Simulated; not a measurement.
# 75As nuclear quadrupole resonance in AsF₃

Cell: a Materials Project structure (computed, not necessarily an observed phase), atoms as given.

Space group Pna2_1 (No. 33); a = 6.7629, b = 5.0685, c = 7.1507 Å.

| site | Wyckoff | site symmetry | x | y | z |
| --- | --- | --- | --- | --- | --- |
| As | 4a | 1 | 0.2092 | 0.4603 | 0.7559 |
| F5 | 4a | 1 | 0.3195 | 0.1873 | 0.6448 |
| F9 | 4a | 1 | 0.0607 | 0.0985 | 0.3111 |
| F13 | 4a | 1 | 0.3097 | 0.1315 | 0.0430 |

One atom of each set is listed.

Method: Kohn–Sham DFT, r2SCAN, plane waves and PAW, scalar-relativistic, 500 eV cutoff, Γ-centred 4×5×4 k-points, Fermi–Dirac smearing 0.02 eV.

75As: I = 3/2, Q = 311.0 mb (year-2017 value). Static lattice, zero field.

Problem. At which frequencies do the 75As NQR lines lie?

Solution. For I = 3/2 there is one line, ν = (|C_Q|/2)(1 + η²/3)^½.

```csv
site,atoms,V_zz (10²¹ V/m²),C_Q (MHz),η,line frequencies (MHz)
As,4,-27.1,-204,0.05,102.0
```

At As V_zz stands upright on the plane through its three neighbours (within 1°).

The largest force is 0.4 eV/Å, so the atoms aren't at the calculated equilibrium and relaxing them would move these values.

The run behind this (16 atoms in its input) took 2.2 min on one thread of Arm Neoverse V2. Launch command: `dft run input.yaml --threads 1 --pin off --max-ram 2560MiB --backend cpu --events-out ev --progress --plain --runs-dir out`. The host was shared, so the time is rough. The program was a development build.
